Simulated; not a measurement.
# CrAgS2: what changed settings do

Aim: change settings of a sound input for CrAgS2 at random, sound and unsound, see how each run ends, and step back from each failure until it runs.

The COD entry's cell or inner coordinates are ideal or old and differ from later refinements, so a difference from it is no clean test against experiment.

Method: DFT PBE, scalar-relativistic, plane waves, PAW for the reference; the trials change it, as their inputs show.

1 further run of the same task is left out (set aside as unsound or not needed).

## 1. Starting point

The structure is trigonal, space group R3m (No. 160). Conventional cell: a = 3.497 Å, b = 3.497 Å, c = 20.481 Å, α = 90.00°, β = 90.00°, γ = 120.00°. Cr (site symmetry 3m) is surrounded by 6 S at 2.39 to 2.45 Å. Ag (site symmetry 3m) is surrounded by 4 S at 2.36 to 2.71 Å. Around S (site symmetry 3m) lie 1 Ag at 2.36 Å and 3 Cr at 2.39 Å. Around S (site symmetry 3m) lie 3 Cr at 2.45 Å and 3 Ag at 2.71 Å.

Coordinates:

```
CELL_PARAMETERS angstrom
1.74870 1.00961 6.82700
-1.74870 1.00961 6.82700
0.00000 -2.01922 6.82700
ATOMIC_POSITIONS crystal
Cr 0.00000 0.00000 0.00000
Ag 0.15600 0.15600 0.15600
S 0.27130 0.27130 0.27130
S 0.73410 0.73410 0.73410
```

The structure comes from the Crystallography Open Database; it is used as listed.

## 2. Reference input and run

input.yaml reads:

```yaml
crystal:
  lattice:
    - [1.7486984309, 1.0096115098, 6.827]
    - [-1.7486984309, 1.0096115098, 6.827]
    - [0.0, -2.0192230197, 6.827]
  atoms:
    - { symbol: Cr, position: [0.0, 0.0, 0.0], spin: 3.0 }
    - { symbol: Ag, position: [0.156, 0.156, 0.156] }
    - { symbol: S, position: [0.2713, 0.2713, 0.2713] }
    - { symbol: S, position: [0.7341, 0.7341, 0.7341] }
basis:
  ecutwfc: 420
kpoints:
  mp_grid: { grid: [6, 6, 6] }
hamiltonian:
  xc: pbe
scf:
  occupations: { method: gaussian, width: 0.1 }
  lower_state_search: "off"
output:
  forces: true
  stress: true
  eigenvalues: true
  populations: true
magnetization:
  spin_polarized: true
```

Started as:

```
> dft run input.yaml --threads 1 --pin off --max-ram 1331MiB --backend cpu --events-out ev --progress --plain --runs-dir out
```

The log of the run, cut to the lines that bear on the results:

```text
Warning: RAYON_NUM_THREADS=1 ignored (pool sized by the plan → 1); use --threads N
[...]
Pseudopotentials: kind: paw
Pseudopotential: Cr, paw, valence charge 14, recommended cutoff 420 eV (normal), Cr.paw
Pseudopotential: Ag, paw, valence charge 19, recommended cutoff 420 eV (normal), Ag.paw
Pseudopotential: S, paw, valence charge 6, recommended cutoff 420 eV (normal), S.paw
Functional definition: PBE
[...]
Crystal: 4 atoms, lattice volume = 72.319 Å³
Basis set: ecut = 420 eV, 1415 PW (Γ), FFT grids on a1−a3, a2−a3, a3, exchange–correlation on 48×48×96 points (8 copies of the dense FFT grid, shifted against one another)
Bands: 29, of which v1, the nominal top of the filled ones, is band 23 counted from 1 (22 counted from 0)
[...]
Fermi energy:    10.623224 eV
[...]
--- Forces (eV/Å), atoms counted from 1 ---
  atom   1  Cr     0.00000000    -0.00000000     0.08006246
  atom   2  Ag     0.00000000     0.00000000    -0.38722595
  atom   3  S      0.00000000    -0.00000000     0.54466163
  atom   4  S      0.00000000     0.00000000    -0.23745428
[...]
--- Stress (GPa, compression-positive) ---
        1.183164       0.000000       0.000000
        0.000000       1.183164       0.000000
        0.000000       0.000000       1.082410
  P = ⅓ Tr σ = 1.1496 GPa (11.496 kbar)
--- Band table (eV; the first three rows and the last of 64) ---
[...]
--- Löwdin populations: 4 sites ---
  site symbol       q [e]    m [muB]
     0     Cr     13.3169     3.0310
     1     Ag     18.4715     0.0302
     2      S      6.4101    -0.0895
     3      S      6.5567    -0.0170
  spilling = 0.005442 (of n_electrons = 45.000000)
```

Run time: 10 s. Hardware: 1 thread of an x86-64 CPU, shared host; peak memory 0.49 GiB.

Site by site:

| atom | moment in the atom's sphere (μB) | Löwdin electrons |
| --- | --- | --- |
| Cr1 | 2.66 | 13.32 |
| Ag2 | 0.01 | 18.47 |
| S3 | -0.06 | 6.41 |
| S4 | -0.02 | 6.56 |

The Löwdin counts miss 0.24 of the 45 electrons, which the atomic orbitals do not span, so they are no charges.

This run gives -3193.5821 eV/atom at zero smearing, pressure 1.15 GPa, largest force 0.545 eV/Å and a gap of 0.72 eV on the mesh. Site moments in spheres: Cr +2.66, S -0.06 μB; cell moment 3.00 μB.

The inputs are trials, many of them unsound on purpose. Their numbers show the effect of the settings and aren't properties of the material. Energies are extrapolated to zero smearing. Many trials also carry a cap on SCF cycles, which stays when other changes are undone.

## 3. Trial 1

Changes to input.yaml since step 2:

```diff
@@ -6,3 +6,3 @@
   atoms:
-    - { symbol: Cr, position: [0.0, 0.0, 0.0], spin: 3.0 }
+    - { symbol: Cr, position: [0.0, 0.0, 0.0], spin: 4.0 }
     - { symbol: Ag, position: [0.156, 0.156, 0.156] }
@@ -11,3 +11,3 @@
 basis:
-  ecutwfc: 420
+  ecutwfc: "0.4 keV"
 kpoints:
@@ -15,3 +15,3 @@
 hamiltonian:
-  xc: pbe
+  xc: revpbe
 scf:
@@ -19,2 +19,3 @@
   lower_state_search: "off"
+  max_iter: 56
 output:
```

Started as:

```
> dft run input.yaml --threads 1 --pin off --max-ram 1331MiB --backend cpu --events-out ev --progress --plain --runs-dir out
```

The log of the run:

```text
Error: YAML parse error: error: line 12 column 12: unknown unit factor `keV`
  --> <input>:12:12
   |
10 |     - { symbol: S, position: [0.7341, 0.7341, 0.7341] }
11 | basis:
12 |   ecutwfc: "0.4 keV"
   |            ^ unknown unit factor `keV`
13 | kpoints:
14 |   mp_grid: { grid: [6, 6, 6] }
   |
```

Run time: 0.01 s. Hardware: 1 thread, shared host; peak memory 0.05 GiB.

The program refuses the input.

## 4. Trial 1, with the wavefunction cutoff set back

Changes to input.yaml since step 3:

```diff
@@ -11,3 +11,3 @@
 basis:
-  ecutwfc: "0.4 keV"
+  ecutwfc: 420
 kpoints:
```

Started as:

```
> dft run input.yaml --threads 1 --pin off --max-ram 1331MiB --backend cpu --events-out ev --progress --plain --runs-dir out
```

The log of the run:

```text
[... 50 lines left out ...]
SCF 1 converged in 13 iterations: F = -12788.241490 eV  dr2 = 2.90e-8
SCF converged after 13 iterations
Magnetization: 3.0000 μB (24.0000 up, 21.0000 down)
Absolute magnetization: 3.2923 μB (∫|ρ↑−ρ↓|, with the PAW one-centre terms)
Spin contamination: 0.0618 ħ² per cell (⟨S²⟩ above its minimum at these occupations)
Per-site moments (μB) at R_I (Å): [(2.68053062065297, 0.9840908156144539), (0.005476550848932803, 0.97410196125), (-0.06357947587009598, 0.97410196125), (-0.025934607978911187, 1.0091258070344418)]
Free energy (F): -12788.241490 eV
Harris-Foulkes:  -12788.241490 eV  (|F-HF|=2.10e-8)
Internal energy: -12788.241490 eV  (E = F + TS)
E sigma→0 (E₀):  -12788.241490 eV
Fermi energy:    10.734122 eV
--- Per-component energies (eV) ---
  E_band       = -575.548547
  E_kinetic    = 1083.840273
  E_local      = -5023.792925  (includes V_loc(G=0)·N_el)
  E_nonlocal   = 218.090251
  E_hartree    = 2198.321453
  E_xc         = -518.187676
  E_vxc        = -586.041795  (∫ρ·V_xc dr)
  E_paw        = -6314.701892  (= ΣΔE_a)
  E_vpaw       = -664.292417  (= ΣTr[D̂ρ^β])
  E_aug_tail   = 0.000708  (compensation charges beyond the density's cutoff)
  E_ewald      = -4431.640769
  E_core_change = -0.170913  (= ΣΔE_core)
  E_smearing   = -0.000000  (= −TS)
  E_closure    = 0.000000  (closes the sum)
  Σ components = -12788.241490   (vs F -12788.241490, Δ=0.00e0)
--- Forces (eV/Å), atoms counted from 1 ---
  atom   1  Cr     0.00000000    -0.00000000     0.07743525
  atom   2  Ag    -0.00000000     0.00000000    -0.37536167
  atom   3  S      0.00000000    -0.00000000     0.51885073
  atom   4  S      0.00000000     0.00000000    -0.22083068
  max |Σ_I F_I| component: 9.36e-5 eV/Å
--- Stress (GPa, compression-positive) ---
        3.394482       0.000000       0.000000
        0.000000       3.394482      -0.000000
        0.000000      -0.000000       3.661251
  P = ⅓ Tr σ = 3.4834 GPa (34.834 kbar)
--- Band table (eV; the first three rows and the last of 64) ---
  k-point 0 ↑: bands = ["-80.9137", "-62.4168", "-44.4784", "-44.3897", "-44.3897", "-33.7403", "-33.7090", "-33.7090", "-3.7785", "-2.3608", "3.9693", "5.6642", "6.2963", "6.2963", "6.6226", "6.6226", "7.0027", "7.0027", "8.9962", "9.0166", "9.0166", "9.1681", "10.1763", "10.1763", "12.4464", "12.6020", "12.6020", "16.0323", "18.1096", "18.4956"]
  k-point 1 ↑: bands = ["-80.9136", "-62.4163", "-44.4781", "-44.3924", "-44.3905", "-33.7393", "-33.7159", "-33.7107", "-3.4941", "-2.2667", "4.2853", "5.7128", "6.0554", "6.2825", "6.2881", "6.6699", "6.7488", "7.1438", "8.2128", "8.6726", "9.0351", "9.5561", "9.8189", "10.3180", "11.6766", "12.3916", "13.4071", "16.8783", "17.9674", "18.3544"]
  k-point 2 ↑: bands = ["-80.9134", "-62.4154", "-44.4775", "-44.3977", "-44.3919", "-33.7372", "-33.7296", "-33.7141", "-2.7959", "-2.0945", "4.7445", "5.1331", "5.4213", "6.1682", "6.2126", "6.8106", "6.9240", "7.2501", "7.2636", "8.5488", "8.8170", "9.2042", "9.9148", "9.9985", "11.5597", "12.2544", "14.5039", "15.8814", "16.4635", "17.6953"]
  k-point 31 ↓: bands = ["-80.9131", "-59.4564", "-44.4716", "-44.3918", "-44.3918", "-30.8474", "-30.7601", "-30.7601", "-3.5895", "-2.6236", "4.7419", "6.2531", "6.2531", "6.4271", "6.6366", "6.6366", "6.8477", "7.9989", "7.9989", "9.7667", "9.7667", "11.8304", "11.8304", "12.4757", "13.9271", "13.9271", "14.3272", "15.7831", "17.0373", "19.1012"]
--- Löwdin populations: 4 sites ---
  site symbol       q [e]    m [muB]
     0     Cr     13.3039     3.0482
     1     Ag     18.4660     0.0285
     2      S      6.4207    -0.0981
     3      S      6.5676    -0.0248
  spilling = 0.005373 (of n_electrons = 45.000000)
```

Run time: 11 s. Hardware: 1 thread of an x86-64 CPU, shared host; peak memory 0.5 GiB.

The run converges in 13 SCF iterations on 32 irreducible k-points: pressure 3.48 GPa, largest force 0.519 eV/Å, gap between the k-points 0.81 eV, cell moment 3.00 μB. Forces of this functional on these PAW sets can be off by 10 %.

## 5. Trial 2

Changes to input.yaml since step 2:

```diff
@@ -6,3 +6,3 @@
   atoms:
-    - { symbol: Cr, position: [0.0, 0.0, 0.0], spin: 3.0 }
+    - { symbol: Cr, position: [0.0, 0.0, 0.0], spin: 2.93 }
     - { symbol: Ag, position: [0.156, 0.156, 0.156] }
@@ -10,8 +10,8 @@
     - { symbol: S, position: [0.7341, 0.7341, 0.7341] }
-basis:
-  ecutwfc: 420
+basis: {}
 kpoints:
-  mp_grid: { grid: [6, 6, 6] }
+  mp_grid: { grid: [2, 3, 4] }
 hamiltonian:
   xc: pbe
+  pseudopotentials: { kind: nc }
 scf:
```

Started as:

```
> dft run input.yaml --threads 1 --pin off --max-ram 1331MiB --backend cpu --events-out ev --progress --plain --runs-dir out
```

The log of the run:

```text
Warning: crystal.symmetry: narrowed to the stabiliser of the k-point mesh — unitary ops 6 → 1; excluded 5 operations that carry a point of the 2×3×4 mesh (shift [0, 0, 0]) off the mesh (the run samples exactly the mesh kpoints.mp_grid names, as under crystal.symmetry.detect: false, and its converged state has the mesh's symmetry, not the crystal's; ε∞, the Born charges and the force constants of a linear response (`dielectric:` by the response, `phonons.method: dfpt`) are averaged over those of the crystal's operations that the state keeps within a tolerance, where `mesh_tensors`, `unaveraged_element` or `gamma_mean_max_change_ev_ang2` stands beside them; a row that `dielectric.field_direction` solves alone is averaged likewise, with nothing beside; a Γ-centred mesh of equal divisions is mapped onto itself by every operation and keeps the whole group, as does a half-shifted one under kpoints.further_shifts: images)
Warning: RAYON_NUM_THREADS=1 ignored (pool sized by the plan → 1); use --threads N
basis.fft_grid_basis auto: the FFT boxes are laid along the combinations [[1, 0, -1], [0, 1, -1], [0, 0, 1]] of the cell's own vectors, 3.497, 3.497 and 7.119 Å long. The dense box has 45×45×90 points. Along the cell's own vectors, as sized, it would have 90×90×90, 4.00 times as many. Of the 6 symmetry operations that the crystal satisfies within crystal.symmetry.tolerance (time reversal apart; of a slab, those that keep its plane) the dense box along the cell's own vectors carries 6, and the one as laid loses 4 of those. basis.fft_grid_basis: typed keeps the cell's own vectors: state it where this run's energies or levels are differenced outside the engine with another run's, or held beside a run that keeps those vectors.
Engine: dft, x86_64-unknown-linux-gnu
Pseudopotentials: kind: nc
Pseudopotential: Cr, nc, valence charge 14, recommended cutoff 1278.935154 eV (normal), Cr.nc.paw
Pseudopotential: Ag, nc, valence charge 19, recommended cutoff 960 eV (normal), Ag.nc.paw
Pseudopotential: S, nc, valence charge 6, recommended cutoff 770 eV (normal), S.nc.paw (PseudoDojo's, or run here from an input of PseudoDojo's: the run reads no file of this project's for it)
Functional definition: PBE
  parameter kappa = 0.804
  parameter beta = 0.06672455060314922
  exchange = pbe_x(kappa = kappa, mu = beta*pi^2/3)
  correlation = pbe_c(beta = beta)
Crystal: 4 atoms, lattice volume = 72.319 Å³
Basis set: ecut = 1278.935154 eV, 7515 PW (Γ), FFT grids on a1−a3, a2−a3, a3, exchange–correlation on 90×90×180 points (8 copies of the dense FFT grid, shifted against one another)
Bands: 29, of which v1, the nominal top of the filled ones, is band 23 counted from 1 (22 counted from 0)
Symmetry: 1 space group operations
k-points: 14 of 24 (time reversal used)
Non-local potential: Cr, projectors of the file, l = 0: 2, l = 1: 2, l = 2: 2
Non-local potential: Ag, projectors of the file, l = 0: 2, l = 1: 2, l = 2: 2, l = 3: 1
Non-local potential: S, projectors of the file, l = 0: 2, l = 1: 2, l = 2: 2
Initial density: superposition of atomic densities (chi_scale 0.1, normalization cell, long waves kept (reshape's long-wave potential 0.20 eV rms))
Starting moments: Σ|m| = 2.93 μB on 1 of 4 sites
Initial wavefunctions: pseudopotential atomic-orbital guess
Functional: x = pbe(κ = 0.804, μ = 0.2195149727645171), c = pbe(β = 0.06672455060314922)
SCF iter   1: F=—  HF=-7404.164429 eV  |F-HF|=—  |Δ(HF+E_count)|=         —  Δρ=5.59e-2 (↑5.59e-2 ↓5.48e-2)  dr2=1.58e1  dr2_m=7.70e-1  M=2.992 μB ∫|m|=3.167 μB  β_m=1.00  ethr=3.10e-3  ⟨swp⟩=6.2  Hψ=3694  notcnv=0
preconditioner: auto → Resta (q_TF=auto, 2.521 Å⁻¹)  ε∞=10.8  [insulator: Δε(μ)=0.273 eV  Ē_g=7.498 eV  σ=0.100 eV  W_gap=0.94  n_scr=22 (ndim 8)  ℏωp=23.5 eV  f_vac=0.000  D(μ)=0.29/eV (n_scr^D=0)  ε∞_Penn≈10.8]
spin=Collinear: Resta preconditioning applied to the charge; magnetization (m = ρ↑ − ρ↓) channel mixes plain (no charge-response kernel on spin).
SCF iter   2: F=—  HF=-7403.340355 eV  |F-HF|=—  |Δ(HF+E_count)|=   8.24e-1  Δρ=3.74e-2 (↑3.74e-2 ↓2.01e-2)  dr2=2.21e0  dr2_m=1.19e-1  M=3.000 μB ∫|m|=3.196 μB  β_m=1.00  ethr=3.10e-3  ⟨swp⟩=3.5  Hψ=1690  notcnv=0  defer=40
SCF iter   3: F=—  HF=-7403.075569 eV  |F-HF|=—  |Δ(HF+E_count)|=   2.65e-1  Δρ=1.59e-2 (↑1.59e-2 ↓1.43e-2)  dr2=1.12e0  dr2_m=7.96e-3  M=3.000 μB ∫|m|=3.244 μB  β_m=1.00  ethr=3.10e-3  ⟨swp⟩=2.4  Hψ=1175  notcnv=0  defer=43
SCF iter   4: F=—  HF=-7402.870999 eV  |F-HF|=—  |Δ(HF+E_count)|=   2.05e-1  Δρ=9.73e-3 (↑9.73e-3 ↓5.21e-3)  dr2=3.30e-1  dr2_m=5.81e-3  M=3.000 μB ∫|m|=3.280 μB  β_m=1.00  ethr=2.48e-3  ⟨swp⟩=2.6  Hψ=1091  notcnv=0  defer=44
SCF iter   5: F=—  HF=-7402.838516 eV  |F-HF|=—  |Δ(HF+E_count)|=   3.25e-2  Δρ=4.68e-3 (↑4.68e-3 ↓3.10e-3)  dr2=5.43e-2  dr2_m=9.74e-4  M=3.000 μB ∫|m|=3.272 μB  β_m=0.30  ethr=7.33e-4  ⟨swp⟩=3.1  Hψ=1225  notcnv=0  defer=41
SCF iter   6: F=—  HF=-7402.832400 eV  |F-HF|=—  |Δ(HF+E_count)|=   6.12e-3  Δρ=1.85e-3 (↑1.83e-3 ↓1.85e-3)  dr2=9.69e-3  dr2_m=1.08e-4  M=3.000 μB ∫|m|=3.282 μB  β_m=1.00  ethr=1.21e-4  ⟨swp⟩=1.5  Hψ=829  notcnv=0  defer=41
SCF iter   7: F=—  HF=-7402.832548 eV  |F-HF|=—  |Δ(HF+E_count)|=   1.49e-4  Δρ=1.24e-3 (↑1.24e-3 ↓9.50e-4)  dr2=6.32e-3  dr2_m=4.99e-5  M=3.000 μB ∫|m|=3.289 μB  β_m=1.00  ethr=2.15e-5  ⟨swp⟩=2.1  Hψ=1292  notcnv=0  defer=41
SCF iter   8: F=—  HF=-7402.831598 eV  |F-HF|=—  |Δ(HF+E_count)|=   9.50e-4  Δρ=4.97e-4 (↑4.97e-4 ↓4.72e-4)  dr2=6.22e-4  dr2_m=3.44e-6  M=3.000 μB ∫|m|=3.290 μB  β_m=1.00  ethr=1.40e-5  ⟨swp⟩=1.9  Hψ=982  notcnv=0  defer=41
SCF iter   9: F=—  HF=-7402.831888 eV  |F-HF|=—  |Δ(HF+E_count)|=   2.90e-4  Δρ=4.10e-4 (↑4.10e-4 ↓2.94e-4)  dr2=5.33e-4  dr2_m=5.87e-6  M=3.000 μB ∫|m|=3.290 μB  β_m=0.30  ethr=1.38e-6  ⟨swp⟩=2.1  Hψ=1386  notcnv=0  defer=41
Mixer restart at iter 9: flushing history
spin-set hold released at iteration 9 (site moments contracting): the magnetisation degrees of freedom join the quasi-Newton model from the next iteration; the mixer history was flushed
SCF iter  10: F=—  HF=-7402.831831 eV  |F-HF|=—  |Δ(HF+E_count)|=   5.66e-5  Δρ=1.30e-4 (↑1.30e-4 ↓1.28e-4)  dr2=8.05e-5  dr2_m=3.29e-7  M=3.000 μB ∫|m|=3.290 μB  β_m=0.35  ethr=1.19e-6  ⟨swp⟩=1.2  Hψ=804  notcnv=0  defer=41
SCF iter  11: F=—  HF=-7402.831923 eV  |F-HF|=—  |Δ(HF+E_count)|=   9.16e-5  Δρ=7.03e-5 (↑7.03e-5 ↓6.97e-5)  dr2=2.26e-5  dr2_m=1.13e-7  M=3.000 μB ∫|m|=3.290 μB  β_m=0.49  ethr=1.79e-7  ⟨swp⟩=1.8  Hψ=998  notcnv=0  defer=41
SCF iter  12: F=—  HF=-7402.831927 eV  |F-HF|=—  |Δ(HF+E_count)|=   4.09e-6  Δρ=2.89e-5 (↑2.89e-5 ↓2.74e-5)  dr2=2.16e-6  dr2_m=2.52e-8  M=3.000 μB ∫|m|=3.291 μB  β_m=0.63  ethr=5.03e-8  ⟨swp⟩=2.1  Hψ=1016  notcnv=0  defer=41
SCF iter  13: F=—  HF=-7402.831929 eV  |F-HF|=—  |Δ(HF+E_count)|=   1.66e-6  Δρ=6.37e-6 (↑6.37e-6 ↓6.31e-6)  dr2=1.71e-7  dr2_m=9.29e-10  M=3.000 μB ∫|m|=3.291 μB  β_m=0.82  ethr=4.81e-9  ⟨swp⟩=2.0  Hψ=1204  notcnv=0  defer=41
SCF iter  14: F=-7402.831929 eV  HF=-7402.831929 eV  |F-HF|=4.83e-10  |Δ(HF+E_count)|=   1.38e-7  Δρ=2.33e-6 (↑2.33e-6 ↓2.14e-6)  dr2=2.17e-8  dr2_m=1.31e-10  M=3.000 μB ∫|m|=3.291 μB  ethr=2.22e-10  ⟨swp⟩=12.6  Hψ=3922  notcnv=0
SCF 1 converged in 14 iterations: F = -7402.831929 eV  dr2 = 2.17e-8
SCF converged after 14 iterations
Magnetization: 3.0000 μB (24.0000 up, 21.0000 down)
Absolute magnetization: 3.2907 μB (∫|ρ↑−ρ↓|)
Spin contamination: 0.0642 ħ² per cell (⟨S²⟩ above its minimum at these occupations)
Per-site moments (μB) at R_I (Å): [(2.676691076857836, 0.9840908156144539), (0.005155970548853755, 0.97410196125), (-0.06361040138441812, 0.97410196125), (-0.02757191824011604, 1.0091258070344418)]
Free energy (F): -7402.831929 eV
Harris-Foulkes:  -7402.831929 eV  (|F-HF|=4.83e-10)
Internal energy: -7402.831929 eV  (E = F + TS)
E sigma→0 (E₀):  -7402.831929 eV
Fermi energy:    10.655036 eV
--- Per-component energies (eV) ---
  E_band       = -576.298853
  E_kinetic    = 2696.152940
  E_local      = -6317.669959  (includes V_loc(G=0)·N_el)
  E_nonlocal   = -128.810093
  E_hartree    = 2131.951339
  E_xc         = -1352.815387
  E_vxc        = -1089.878086  (∫ρ·V_xc dr)
  E_ewald      = -4431.640769
  E_smearing   = -0.000000  (= −TS)
  E_closure    = -0.000000  (closes the sum)
  Σ components = -7402.831929   (vs F -7402.831929, Δ=0.00e0)
--- Forces (eV/Å), atoms counted from 1 ---
  atom   1  Cr    -0.00773228     0.02122297     0.07930925
  atom   2  Ag    -0.00892955     0.00221105    -0.40277925
  atom   3  S     -0.00314078    -0.00043687     0.57681326
  atom   4  S      0.01980286    -0.02299770    -0.25326983
  max |Σ_I F_I| component: 7.34e-5 eV/Å
--- Stress (GPa, compression-positive) ---
        1.121927       0.181331       0.147157
        0.181331       1.247302       0.017310
        0.147157       0.017310       0.909036
  P = ⅓ Tr σ = 1.0928 GPa (10.928 kbar)
--- Band table (eV; the first three rows and the last of 28) ---
  k-point 0 ↑: bands = ["-80.9412", "-62.2436", "-44.5038", "-44.4135", "-44.4106", "-33.6515", "-33.6231", "-33.6137", "-3.7999", "-2.3855", "3.9306", "5.6159", "6.2650", "6.2660", "6.5886", "6.5903", "6.9720", "6.9746", "8.9613", "9.0322", "9.0400", "9.1886", "10.1564", "10.1571", "12.3593", "12.5577", "12.5598", "15.9575", "18.0568"]
  k-point 1 ↑: bands = ["-80.9409", "-62.2427", "-44.5032", "-44.4170", "-44.4138", "-33.6494", "-33.6361", "-33.6181", "-3.1950", "-2.1989", "4.5568", "5.4830", "5.6567", "6.1792", "6.2002", "6.6747", "6.7566", "7.2003", "7.5422", "8.5315", "9.0045", "9.4543", "9.8922", "10.2486", "11.3654", "12.2394", "13.9113", "16.4403", "17.1815"]
  k-point 2 ↑: bands = ["-80.9407", "-62.2417", "-44.5027", "-44.4220", "-44.4156", "-33.6499", "-33.6470", "-33.6218", "-2.2383", "-2.1788", "4.1830", "5.0906", "5.2842", "6.0632", "6.0980", "6.7172", "7.0190", "7.2273", "7.5816", "8.4008", "8.8386", "9.0813", "9.5699", "9.7856", "11.8548", "12.1918", "14.3155", "15.4738", "16.0919"]
  k-point 13 ↓: bands = ["-80.9405", "-59.5128", "-44.4976", "-44.4203", "-44.4188", "-30.8891", "-30.8550", "-30.8214", "-2.6001", "-2.2010", "4.6531", "5.4860", "5.6888", "6.0483", "6.2708", "6.7306", "7.0792", "7.6401", "7.8809", "8.3515", "8.9450", "11.6075", "12.1701", "12.7222", "13.1029", "13.3082", "14.5765", "16.0945", "17.4809"]
--- Löwdin populations: 4 sites ---
  site symbol       q [e]    m [muB]
     0     Cr     13.3405     3.0563
     1     Ag     18.4711     0.0290
     2      S      6.4018    -0.1012
     3      S      6.5528    -0.0291
  spilling = 0.005199 (of n_electrons = 45.000000)
```

It took 18 s on 1 thread of an x86-64 CPU, shared host; peak memory 0.69 GiB.

The run converges in 14 SCF iterations on 14 irreducible k-points: pressure 1.09 GPa, largest force 0.577 eV/Å, gap between the k-points 0.80 eV, cell moment 3.00 μB. It warns that the mesh lowers the symmetry.

(Part 1 of 3 ends here.)
